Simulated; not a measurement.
**Mg2SnO4: field gradients at two levels of theory**

Cell: a Materials Project structure (computed, not necessarily an observed phase), taken as it stands.

```yaml
crystal:
  lattice:
    - [0.00000, 4.33994, 4.33994]
    - [4.33994, 0.00000, 4.33994]
    - [4.33994, 4.33994, 0.00000]
  atoms:
    - { symbol: Mg, position: [0.12500, 0.12500, 0.62500] }
    - { symbol: Mg, position: [0.12500, 0.12500, 0.12500] }
    - { symbol: Mg, position: [0.62500, 0.12500, 0.12500] }
    - { symbol: Mg, position: [0.12500, 0.62500, 0.12500] }
    - { symbol: Sn, position: [0.75000, 0.75000, 0.75000] }
    - { symbol: Sn, position: [0.50000, 0.50000, 0.50000] }
    - { symbol: O, position: [0.88274, 0.35179, 0.88274] }
    - { symbol: O, position: [0.35179, 0.88274, 0.88274] }
    - { symbol: O, position: [0.88274, 0.88274, 0.88274] }
    - { symbol: O, position: [0.36726, 0.36726, 0.89821] }
    - { symbol: O, position: [0.88274, 0.88274, 0.35179] }
    - { symbol: O, position: [0.36726, 0.89821, 0.36726] }
    - { symbol: O, position: [0.89821, 0.36726, 0.36726] }
    - { symbol: O, position: [0.36726, 0.36726, 0.36726] }
```

Sites (sets of like atoms) are named by element and the number of their first atom in this list.

First run. All values are calculated (DFT, PBE, plane waves and PAW, scalar-relativistic, 420 eV cutoff, Γ-centred 5×5×5 k-points, Fermi–Dirac smearing 0.02 eV), not measured.

```json
{"site": "Mg", "atom": "1", "V_zz (10²¹ V/m²)": "0.13", "η": "0.00"}
{"site": "O", "atom": "7", "V_zz (10²¹ V/m²)": "10.10", "η": "0.00"}
```

Second run. The same atoms and settings, except that the functional is r2SCAN and the cutoff is 500 eV.

(1) What does the second run give?

## Answers

(1) 

```
site  atom   V_zz     η  change of V_zz
  Mg     1   0.11  0.00           -0.02
   O     7  10.04  0.00           -0.06
```

The largest change of V_zz is on O, from 10.10 to 10.04. In per cent, |V_zz| changes by -1 on O (all sites that start above 0.5). Sites without a gradient aren't listed.

Without spin–orbit coupling (the program notes it for Sn) the gradients can shift by some per cent, and by up to a factor of two, as the program warns.
For the second run: At this cell the r2SCAN pressure is -6 GPa, so with r2SCAN the cell would shrink if it were relaxed. The entry's cell may itself be off. The largest force is 0.3 eV/Å, so the atoms aren't at the calculated equilibrium and relaxing them would move these values.

Timing: of two timed runs behind this (inputs of 14 atoms), the shorter took 5.9 s of wall time and the longer 12 s, on one thread of Intel Xeon 6975P-C (Granite Rapids). Launch command: `dft run input.yaml --threads 1 --pin off --max-ram 2560MiB --backend cpu --events-out ev --progress --plain --runs-dir out`. The hosts were shared, so the times are rough. The program was a development build.
